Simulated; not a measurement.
**Relaxing LaNiO3**

**The experiment.** The Crystallography Open Database holds a cell as deposited of trigonal LaNiO3 (space group R-3c), temperature not stated (1992, doi:10.1103/PhysRevB.46.4414): a, c = 5.454, 13.106 Å, 11.25 Å³/atom.

Computed with an electronic-structure code (plane waves, PAW, 420 eV cutoff): PBE+U (U_eff = 6.2 eV on Ni 3d), scalar-relativistic, collinear spin, 6×6×6 k-mesh, Gaussian smearing of 0.05 eV; PAW files: the program's generated set soft_2.

The chain of runs began from a cell as deposited in COD, expanded in volume.

The start, 1 % over the database's volume:

```
La Ni O
1.0
     2.73586    1.57955    4.38324
    -2.73586    1.57955    4.38324
     0.00000   -3.15910    4.38324
La Ni O
2 2 6
Direct
  0.25000 0.25000 0.25000
  0.75000 0.75000 0.75000
  0.00000 0.00000 0.00000
  0.50000 0.50000 0.50000
  0.79670 0.70330 0.25000
  0.25000 0.79670 0.70330
  0.70330 0.25000 0.79670
  0.20330 0.29670 0.75000
  0.75000 0.20330 0.29670
  0.29670 0.75000 0.20330
```

Moments typed, the run going on from the state of an earlier one (μB, in the order of the atoms): 0.0, 0.0, 3.0, 3.0, 0.0, 0.0, 0.0, 0.0, 0.0, 0.0.

The first steps of the search for zero pressure:

| run | level | k-mesh | kind | V (Å³/atom) | P (GPa) | gap on the mesh (eV) | largest moment (μB) |
| --- | --- | --- | --- | --- | --- | --- | --- |
| 1 | PBE+U | 4×4×4 | fixed cell | 11.37 | 6.4 | metal | 1.31 |
| 2 | PBE+U | 4×4×4 | shape and atoms relaxed, volume fixed | 11.37 | 7.7 | metal | 1.32 |

(1) At which volume does PBE+U reach zero pressure?

Answer:

(1) 11.95 Å³/atom, about 5.1 % over the start.

The steps that followed:

| run | level | k-mesh | kind | V (Å³/atom) | P (GPa) | E − E(final) (meV/atom) | gap on the mesh (eV) | largest moment (μB) |
| --- | --- | --- | --- | --- | --- | --- | --- | --- |
| 3 | PBE+U | 4×4×4 | shape and atoms relaxed, volume fixed | 11.95 | 0.2 | – | metal | 1.39 |
| 4 | PBE+U | 6×6×6 | shape and atoms relaxed, volume fixed | 11.95 | -0.1 | 0.0 | metal | 1.38 |
| 5 | PBE+U | 6×6×6 | shape and atoms relaxed, volume fixed | 11.90 | 0.5 | 0.1 | metal | 1.38 |
| 6 | PBE+U | 6×6×6 | shape and atoms relaxed, volume fixed | 11.95 | 0.0 | 0.0 | metal | 1.38 |

Cell and atoms are those of this level's equilibrium.

The final structure (symmetry read at 0.01 Å). It takes space group R-3c (No. 167, trigonal). Conventional cell: a = 5.600 Å, b = 5.600 Å, c = 13.196 Å, α = 90.00°, β = 90.00°, γ = 120.00°. La (site symmetry 32) has 9 O at 2.42 to 2.76 Å as nearest neighbours. Around Ni (site symmetry -3) lie 6 O at 1.99 Å. O (site symmetry 2) has 2 Ni at 1.99 Å as nearest neighbours. (Neighbours are counted to 15 % beyond the shortest distance.)

Of 4 converged starts of the open shells, 4 reached the lowest state found. Among 4 magnetic starts the lowest energy, to 0.5 meV/atom, came from: ferromagnetic; antiferromagnetic in the cell, signs +-; small parallel starting moments. The next state (no spin polarisation) lies 187.7 meV/atom higher. At the final geometry the gap, band path included, is zero (metallic) and the site spin moments are Ni 1.38; O -0.14 μB. The equation of state gives B0 = 137 GPa and B0′ = 5.1. The runs in the table took roughly 21 core-minutes.

**Comparison.** The computed cell (5.600, 13.196 Å, 11.95 Å³/atom) differs from the database's by +6.2 % in volume, about +2.0 % in length. The axes miss by +2.7 %, +0.7 %. The axes miss by different amounts; where weakly bound layers or chains set an axis, functionals without a dispersion term leave it too long. The database's entry may also be off.

With a Hubbard U or exact exchange the result depends on the state in which the open shell ends, and a lower one can't be excluded. For elements this heavy, spin–orbit coupling would shift levels and gaps; it isn't included here. Site moments are of spin, integrated over atomic spheres.
